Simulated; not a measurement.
HfPt in the CsCl-type structure

**What was measured.** A cell as deposited of cubic HfPt (space group Pm-3m), temperature not stated, from the Crystallography Open Database (1964), has a = 3.230 Å and 16.85 Å³/atom.

Computed with an electronic-structure code (plane waves, PAW, 420 eV cutoff): PBE, scalar-relativistic, no spin polarisation, Γ-centred 10×10×10 mesh, 0.05 eV Gaussian smearing; PAW files: the program's generated set soft_2.

```
CELL_PARAMETERS angstrom
3.33313 0.00000 0.00000
0.00000 3.33313 0.00000
0.00000 0.00000 3.33313
ATOMIC_POSITIONS crystal
Hf 0.00000 0.00000 0.00000
Pt 0.50000 0.50000 0.50000
```

The start was a prototype's sites filled with these elements; the Crystallography Open Database holds the compound in this structure.

The cell above was scaled in volume, its shape and atoms being fixed by the lattice's symmetry. Energies are counted from the cell above.

```
V (Å³/atom)  ΔE (meV/atom)  P from the stress (GPa)
     17.497          35.58                    11.61
     17.775          18.43                     8.13
     18.145           4.53                     3.88
     18.515           0.00                     0.06
     18.885           3.88                    -3.36
     19.256          15.25                    -6.43
     19.811          44.75                   -10.42
     20.367          87.06                   -13.78
```

Question: Do the energies and the pressures agree? Compare −ΔE/ΔV between neighbouring points (1 meV/Å³ = 0.1602 GPa) with the mean of their pressures.

Answer: 
```
interval (Å³/atom)  −ΔE/ΔV (GPa)  mean P (GPa)
    17.50 to 17.77           9.9           9.9
    17.77 to 18.14           6.0           6.0
    18.14 to 18.52           2.0           2.0
    18.52 to 18.89          -1.7          -1.7
    18.89 to 19.26          -4.9          -4.9
    19.26 to 19.81          -8.5          -8.4
    19.81 to 20.37         -12.2         -12.1
```
They differ by 0.10 GPa at most.

Question: What do the two routes give for V0, B0 and B0′?

Answer: A third-order Birch–Murnaghan fit of the energies: V0 = 18.52 Å³/atom, B0 = 181 GPa, B0′ = 4.5. A polynomial of P in ln V, with B = −dP/d ln V at P = 0: V0 = 18.52 Å³/atom, B0 = 181 GPa, B0′ = 4.4.

B0·V0 = 180.8 GPa × 18.52 Å³ = 20.90 eV/atom sets the scale: near the minimum ΔE ≈ ½ B0 V0 x², with x = V/V0 − 1, and a pressure of 1.8 GPa squeezes the volume by about 1 %. At the ends of the curve: x = −5.5 % predicts 32.1 meV/atom and the run gives 35.6; x = +10.0 % predicts 103.6 meV/atom and the run gives 87.1. The curve is steeper than the parabola on the compressed side and flatter on the expanded side: the bulk modulus rises with pressure.

**Against experiment.** PBE gives 3.333 Å and 18.52 Å³/atom, +9.9 % in volume (+3.2 % in length) from the database's cell. PBE usually overestimates volumes, but by less than this. Spin–orbit coupling, left out, also moves the volume of such heavy elements' compounds. The database's entry may also be off.

No spin–orbit coupling, a notable omission for heavy elements. The run is a metal.

Run times: 8 of the runs behind this (PBE single point; inputs of 2 atoms) took 1.2 to 8.9 s of wall time each (median 1.3 s), on 2 threads of Arm Neoverse V2. Launch command: `dft run input.yaml --threads 2 --pin off --max-ram 2662MiB --backend cpu --events-out ev --progress --plain --runs-dir out`. The hosts were shared with other jobs. The program was a development build.
